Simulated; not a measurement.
**AlRu: what changed settings do**

All trials start from this input:

```yaml
crystal:
  lattice:
    - [2.98249544, 0.0, 0.0]
    - [0.0, 2.98249544, 0.0]
    - [0.0, 0.0, 2.98249544]
  atoms:
    - { symbol: Al, position: [0.0, 0.0, 0.0] }
    - { symbol: Ru, position: [0.5, 0.5, 0.5] }
basis:
  ecutwfc: 420
kpoints:
  mp_grid: { grid: [6, 6, 6] }
hamiltonian:
  xc: pbe
scf:
  occupations: { method: gaussian, width: 0.1 }
output:
  forces: true
  stress: true
  eigenvalues: true
```

Command:

```bash
dft run input.yaml --threads 1 --pin off --max-ram 1331MiB --backend cpu --events-out ev --progress --plain --runs-dir out
```

The run converges in 6 SCF iterations on 20 irreducible k-points: pressure 4.51 GPa, no gap.

The inputs are trials, many of them unsound on purpose. Their numbers show the effect of the settings and aren't properties of the material. Each trial's input is given as a difference from the reference's; energies are extrapolated to zero smearing where there is one, and pressure is positive in compression. Charged cells sit in a uniform background, and their pressures hang on that convention.

Question: Trial 1:

```diff
 scf:
-  occupations: { method: gaussian, width: 0.1 }
+  occupations: { method: fermi_dirac }
+  convergence: { dr2_threshold: "1e-11 eV" }
+  max_iter: 61
+relax:
+  adjacent_minimum: "off"
+  constraints: [{ sites: [0, 1] }]
```

What happens?

Answer: The program refuses the input:

```text
Error: invalid value for `relax.constraints`: every degree of freedom is frozen — there is nothing to relax (a `cell:` block would make this a fixed-fractional-coordinate cell relaxation)
```

Next try, with these keys changed back:

```diff
-relax:
-  adjacent_minimum: "off"
-  constraints: [{ sites: [0, 1] }]
```

The run converges in 7 SCF iterations on 20 irreducible k-points: energy 2.78 meV per atom below the reference, pressure 4.63 GPa, no gap.

Question: Trial 2:

```diff
+total_charge: -2
 basis:
-  ecutwfc: 420
+  ecutwfc: 290
 kpoints:
-  mp_grid: { grid: [6, 6, 6] }
+  mp_grid: { kspacing: 1.2 }
 hamiltonian:
+  pseudopotentials: { kind: nc }
 scf:
-  occupations: { method: gaussian, width: 0.1 }
+  occupations: { method: gaussian, width: 0.018 }
+  n_extra_bands: 3
+  convergence: { dr2_threshold: "1e-4 eV" }
```

What happens?

Answer: The run converges in 15 SCF iterations on 4 irreducible k-points: pressure -23.38 GPa (with the neutralising background of the charged cell) (unreliable at so low a cutoff), no gap. It warns that the cutoff lies under the recommended one, 1143 eV for these potentials; that the SCF threshold is loose for the forces; that the state wasn't tested for a lower one; that the SCF threshold is loose for the stress.

Question: Trial 3 (one atom moved):

```diff
 crystal:
   atoms:
-    - { symbol: Ru, position: [0.5, 0.5, 0.5] }
+    - { symbol: Ru, position: [0.516764485, 0.5, 0.5] }
 kpoints:
-  mp_grid: { grid: [6, 6, 6] }
+  mp_grid: { grid: [4, 4, 4] }
 scf:
+  convergence: { dr2_threshold: "1e-13 eV" }
+relax:
+  adjacent_minimum: "off"
+  f_tol: 0.02
+  max_steps: 30
+  cell: { fix: [shape] }
```

How does this run end?

Answer: The relaxation ends after 5 steps and 41 SCF iterations, 5.91 meV per atom in free energy under its start, at 13.41 Å³/atom: energy 134 meV per atom below the reference, pressure 0.00 GPa, no gap.

Question: Trial 4:

```diff
 kpoints:
-  mp_grid: { grid: [6, 6, 6] }
+  mp_grid: { grid: [2, 2, 2], shift: [0.25, 0.25, 0.25] }
```

What does the program give?

Answer: The run converges in 6 SCF iterations on 4 irreducible k-points: energy 144 meV per atom above the reference, pressure 7.38 GPa, no gap. It warns that the mesh lowers the symmetry.

Question: Trial 5:

```diff
 basis:
-  ecutwfc: 420
+  ecutwfc: 450
 kpoints:
-  mp_grid: { grid: [6, 6, 6] }
+  mp_grid: { kspacing: 0.95 }
 hamiltonian:
+  dispersion: d4
```

How does this run end?

Answer: The run converges in 6 SCF iterations on 4 irreducible k-points: pressure 0.69 GPa, no gap.

Question: Trial 6:

```diff
+total_charge: 0.5
-basis:
-  ecutwfc: 420
+basis: {}
 kpoints:
-  mp_grid: { grid: [6, 6, 6] }
+  mp_grid: { kspacing: 0.52 }
 scf:
+  convergence: { dr2_threshold: "1e-7 eV" }
+relax:
+  adjacent_minimum: "off"
+  f_tol: 0.07
+  max_steps: 30
+  cell: { p_target: 5 }
```

What happens?

Answer: The relaxation ends after 5 steps and 30 SCF iterations, 379 meV per atom in free energy above its start (under a target pressure the enthalpy is what falls), at 14.32 Å³/atom: pressure 5.05 GPa (with the neutralising background of the charged cell), no gap. It warns that the SCF threshold is loose for the stress.

Question: Trial 7:

```diff
 hamiltonian:
-  xc: pbe
+  xc: lda
 scf:
+  n_extra_bands: 5
+  max_iter: 20
 output:
+  dos: { projected: true }
```

How does this run end?

Answer: The run converges in 6 SCF iterations on 20 irreducible k-points: pressure -6.39 GPa, no gap.

Question: Trial 8:

```diff
-basis:
-  ecutwfc: 420
+basis: {}
 hamiltonian:
+  hubbard: { sites: [{ species: Ru, l: d, u: 6.1, j: 0.51 }] }
 scf:
-  occupations: { method: gaussian, width: 0.1 }
+  occupations: { method: fermi_dirac }
```

How does this run end?

Answer: The run converges in 8 SCF iterations on 20 irreducible k-points: pressure 1.75 GPa, no gap. It warns that the count of filled bands differs between k-points. Under a U the state reached may not be the lowest.

Wall times with 2 atoms in the input, where recorded: PBE single point (4 runs), 1.3 to 2.2 s each; PBE+D4 single point, 2.2 s; LDA single point, 2.6 s; PBE+U single point, 4.5 s; PBE cell relaxation (2 runs), 8 to 11 s each. They ran on one thread (processor not recorded). Each time covers all that its run computed. The program was a development build.
